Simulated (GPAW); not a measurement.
A run of GPAW 26.7.0 is set up as follows.

Contents of run.py:

```python
from ase import Atoms
from ase.dft.bandgap import bandgap
from ase.io import write
from ase.units import GPa
from gpaw import GPAW, PW, setup_paths

setup_paths.insert(0, '.')

atoms = Atoms(['In', 'In', 'P', 'P'],
              cell=[[4.1681106533, 0.0, 0.0],
                    [-2.0840553266, 3.6096897115, 0.0],
                    [0.0, 0.0, 6.83999007]],
              scaled_positions=[[0.3333333333, 0.6666666667, 0.00019625],
                                [0.6666666667, 0.3333333333, 0.50019625],
                                [0.3333333333, 0.6666666667, 0.37480475],
                                [0.6666666667, 0.3333333333, 0.87480475]],
              pbc=True)

calc = GPAW(mode=PW(450),
            xc='PBEsol',
            kpts={'size': (6, 6, 3), 'gamma': True},
            occupations={'name': 'fermi-dirac', 'width': 0.05},
            nbands=31,
            maxiter=120,
            txt='gpaw.txt')
atoms.calc = calc
energy = atoms.get_potential_energy()
forces = atoms.get_forces()
stress = atoms.get_stress()
calc.write('gs.gpw')
write('result.traj', atoms)
print(f'Energy: {energy:.6f} eV')
print('Forces (eV/A):')
print(forces.round(4))
print('Stress (GPa):', (stress / GPa).round(3))
print('Fermi level:', round(calc.get_fermi_level(), 4), 'eV')
print(f'Gap: {bandgap(calc)[0]:.4f} eV, direct: {bandgap(calc, direct=True)[0]:.4f} eV')
```

Potentials or basis: PAW data sets generated in the run's folder for this functional, pw.

Launch:

```console
$ gpaw-setup -f PBEsol In P
$ OMP_NUM_THREADS=1 python run.py
```

(1) What does it give for the band gap on the k mesh?

(2) Predict the pressure.

Results:

(1) 0.55 eV, direct.

(2) -2.2 GPa.

Caveat: the cutoff is short for stress and forces, so pressures can be off by a GPa or more; spin-orbit coupling is left out, which moves the levels of the heavy elements.

A run of the PBEsol single point behind this (4 atoms in its input) needed 26 s of wall time on one thread of Arm Neoverse V2. The host was shared with other jobs, which can slow a run.
